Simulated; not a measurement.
**From barrier to diffusion: F in BP**

Theory: DFT PBE, scalar-relativistic, plane waves, PAW. Settings: 420 eV cutoff, 2×2×2 k-mesh, shifted by half a step, Gaussian smearing of 0.02 eV, no spin polarisation.

Host crystal, relaxed:

```yaml
crystal:
  lattice:
    - [3.19974, 0.00000, 0.00000]
    - [-1.59987, 2.77106, 0.00000]
    - [0.00000, 0.00000, 5.30562]
  atoms:
    - { symbol: B, position: [0.66667, 0.33333, 0.50038] }
    - { symbol: B, position: [0.33333, 0.66667, 0.00038] }
    - { symbol: P, position: [0.66667, 0.33333, 0.87462] }
    - { symbol: P, position: [0.33333, 0.66667, 0.37462] }
```

In a supercell of 32 host sites with charge -1, interstitial F hops to an equivalent place, moving 2.65 Å. Climbing-image nudged elastic band at fixed cell; the order of the saddle wasn't checked, and the small cell leaves errors of about a tenth of an eV.

| image | path (Å) | E − E(0) (eV) |
| --- | --- | --- |
| 0 | 0.00 | 0.000 |
| 1 | 0.45 | 0.654 |
| 2 | 0.89 | 2.001 |
| 3 | 1.34 | 2.678 |
| 4 | 1.81 | 1.978 |
| 5 | 2.28 | 0.650 |
| 6 | 2.74 | 0.000 |

**Question.** What are the barriers forward and back, and what attempt frequency does the shape suggest?

**Answer.** Forward 2.68 eV, back 2.68 eV, the ends being level. For a sinusoidal profile E_b sin²(πx/l), with the F atom alone moving, ν = (1/l)√(E_b/2m) = 9.8×10¹² s⁻¹, within an order of magnitude of the customary 10¹³ s⁻¹; a true prefactor needs the vibrations at the minimum and at the saddle.

**Question.** With ν = 10¹³ s⁻¹, give the forward jump rate along this one path, the wait 1/k for that jump, the diffusivity D ≈ l²k and the distance √(Dt) covered in an hour at 300, 600 and 1000 K, taking the host as solid throughout.

**Answer.** k = ν exp(−E_b/k_BT):
| T (K) | k (1/s) | wait (s) | D (cm²/s) | √(Dt) in 1 h (nm) |
| --- | --- | --- | --- | --- |
| 300 | 1.0×10⁻³² | 9.6×10³¹ | 7.3×10⁻⁴⁸ | 1.6×10⁻¹⁵ |
| 600 | 3.2×10⁻¹⁰ | 3.1×10⁹ | 2.3×10⁻²⁵ | 2.9×10⁻⁴ |
| 1000 | 0.32 | 3.1 | 2.3×10⁻¹⁶ | 9.0 |

D = l²k holds for six equivalent jumps in three dimensions (z l²k/6) and is a scale otherwise. Long-range transport needs a connected net of such jumps, and traps slow it. D is that of an interstitial already there. An error of 0.1 eV in the barrier changes k by a factor of 48 at 300 K and 3.2 at 1000 K.

Cost: 1 run of about 8.9 core-minutes, on Arm Neoverse V2 (shared hosts).